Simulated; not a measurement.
All numbers below come from DFT PBE, scalar-relativistic, plane waves, PAW. Settings: cutoff 420 eV, Γ-centred meshes spaced at most about 0.3 Å⁻¹ (2π included), Gaussian smearing. No spin polarisation.

These are static total energies at zero pressure.

Two relaxed structures of CdS:

A.

```yaml
crystal:
  lattice:
    - [4.19715, 0.00000, 0.00000]
    - [-2.09857, 3.63483, 0.00000]
    - [0.00000, 0.00000, 6.82781]
  atoms:
    - { symbol: Cd, position: [0.33333, 0.66667, 0.00416] }
    - { symbol: Cd, position: [0.66667, 0.33333, 0.50416] }
    - { symbol: S, position: [0.33333, 0.66667, 0.38084] }
    - { symbol: S, position: [0.66667, 0.33333, 0.88084] }
```

B.

```yaml
crystal:
  lattice:
    - [-4.04237, 4.04237, 4.04237]
    - [4.04237, -4.04237, 4.04237]
    - [4.04237, 4.04237, -4.04237]
  atoms:
    - { symbol: Cd, position: [0.32147, 0.32147, 0.32147] }
    - { symbol: Cd, position: [0.00000, 0.00000, 0.67853] }
    - { symbol: Cd, position: [0.00000, 0.67853, 0.00000] }
    - { symbol: Cd, position: [0.67853, 0.00000, 0.00000] }
    - { symbol: S, position: [0.67383, 0.67383, 0.67383] }
    - { symbol: S, position: [0.00000, 0.00000, 0.32617] }
    - { symbol: S, position: [0.00000, 0.32617, 0.00000] }
    - { symbol: S, position: [0.32617, 0.00000, 0.00000] }
```

Task: Which form is favoured at zero pressure, and by what margin per atom?

Result: A is lower, by 114 meV/atom. A has the wurtzite type, space group P6_3mc (No. 186), 26.0 Å³/atom and a gap of 1.11 eV on its mesh; B has space group I-43m (No. 217), 33.0 Å³/atom and a gap of 1.50 eV. Counting S atoms around Cd (those within 1.25 times the shortest such distance or 1.15 times the sum of covalent radii), A and B both have Cd 4. The denser one is the lower, and pressure would at first widen the difference. Origin: A, reached from a cell as deposited in COD, among other starts; B, invented. Shaken at random and relaxed again, A came back. Shaken at random and relaxed again, B came back. Checks on A: no imaginary mode on a 2×2×1 q mesh. Checks on B: no imaginary mode at Γ (other wave vectors untested).

Kohn–Sham gaps at this level usually fall short of measured ones.
